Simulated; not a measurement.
A plane-wave DFT run (scalar-relativistic PAW potentials unless the input names others): input and command.

```yaml
crystal:
  lattice:
    - [0.0, 3.2511941609, 3.2511941609]
    - [3.2511941609, 0.0, 3.2511941609]
    - [3.2511941609, 3.2511941609, 0.0]
  atoms:
    - { symbol: Bi, position: [0.0140852148, -0.0140852148, 0.0140852148] }
    - { symbol: Te, position: [0.4769315531, 0.5230684469, 0.4769315531] }
basis:
  ecutwfc: 420
kpoints:
  mp_grid: { grid: [16, 16, 16] }
hamiltonian:
  xc: pbe
scf:
  occupations: { method: gaussian, width: 1.0 }
  max_iter: 100
output:
  forces: true
  eigenvalues: true
  stress: true
```

```bash
dft run input.yaml --threads 2 --pin off --max-ram 5120MiB --backend cpu --events-out ev --progress --plain --runs-dir out
```

Abridged log:
```
Basis set: ecut = 420 eV, 1363 PW (Γ), exchange–correlation on 64×64×64 points (8 copies of the dense FFT grid, shifted against one another)
Bands: 22, of which v1, the nominal top of the filled ones, is band 16 counted from 1 (15 counted from 0)
Symmetry: 8 space group operations
k-points: 349 of 4096 (time reversal used)
SCF iter   1: F=—  HF=-19376.919713 eV  |F-HF|=—  |Δ(HF+E_count)|=         —  Δρ=1.21e-3  dr2=1.79e-3  ethr=1.77e-3  ⟨swp⟩=6.0  Hψ=36037  notcnv=0
SCF iter   2: F=—  HF=-19376.918164 eV  |F-HF|=—  |Δ(HF+E_count)|=   1.55e-3  Δρ=9.58e-4  dr2=6.81e-4  ethr=5.78e-6  ⟨swp⟩=2.0  Hψ=16122  notcnv=0
SCF iter   3: F=—  HF=-19376.917883 eV  |F-HF|=—  |Δ(HF+E_count)|=   2.81e-4  Δρ=2.26e-4  dr2=3.64e-5  ethr=2.20e-6  ⟨swp⟩=2.0  Hψ=13206  notcnv=0
SCF iter   4: F=—  HF=-19376.917880 eV  |F-HF|=—  |Δ(HF+E_count)|=   3.15e-6  Δρ=8.75e-5  dr2=4.36e-6  ethr=1.17e-7  ⟨swp⟩=2.0  Hψ=13496  notcnv=0
SCF iter   5: F=—  HF=-19376.917879 eV  |F-HF|=—  |Δ(HF+E_count)|=   8.95e-7  Δρ=2.41e-5  dr2=3.85e-7  ethr=1.41e-8  ⟨swp⟩=2.0  Hψ=13183  notcnv=0
SCF iter   6: F=-19376.917879 eV  HF=-19376.917879 eV  |F-HF|=6.76e-9  |Δ(HF+E_count)|=   2.58e-7  Δρ=4.55e-6  dr2=1.09e-8  ethr=3.23e-10  ⟨swp⟩=8.3  Hψ=43402  notcnv=0
SCF 1 converged in 6 iterations: F = -19376.917879 eV  dr2 = 1.09e-8
SCF converged after 6 iterations
Free energy (F): -19376.917879 eV
Harris-Foulkes:  -19376.917879 eV  (|F-HF|=6.76e-9)
Internal energy: -19376.328260 eV  (E = F + TS)
E sigma→0 (E₀):  -19376.623070 eV
Entropy (-TS):   -0.589619 eV (-294.809 meV/atom)
Fermi energy:    9.663498 eV
--- Forces (eV/Å), atoms counted from 1 ---
  atom   1  Bi     0.00000000    -0.55970368     0.00000000
  atom   2  Te     0.00000000     0.55968765     0.00000000
--- Stress (GPa, compression-positive) ---
        1.186375       0.000000       0.000000
        0.000000       2.704877       0.000000
        0.000000       0.000000       1.186375
  P = ⅓ Tr σ = 1.6925 GPa (16.925 kbar)
```

Problem. What is wrong with this input?

Solution. The fault is a smearing of electronvolts (scf.occupations: {"method": "gaussian", "width": 0.15} → {"method": "gaussian", "width": 1.0}, the first being the value of the sound run). Setting it back cures it. The run converged all the same, with an energy at zero smearing 21.77 meV/atom below the reference's, pressure 1.69 GPa, largest force 0.560 eV/Å, no gap on the mesh, so convergence alone doesn't show that an input is right. A reference run from the same start on usual settings converged with pressure 1.03 GPa, largest force 0.603 eV/Å, no gap on the mesh.

It took 40 s on 2 threads of Intel(R) Xeon(R) Processor @ 2.50GHz (Skylake/Cascade Lake) (shared host), peak memory 0.78 GiB.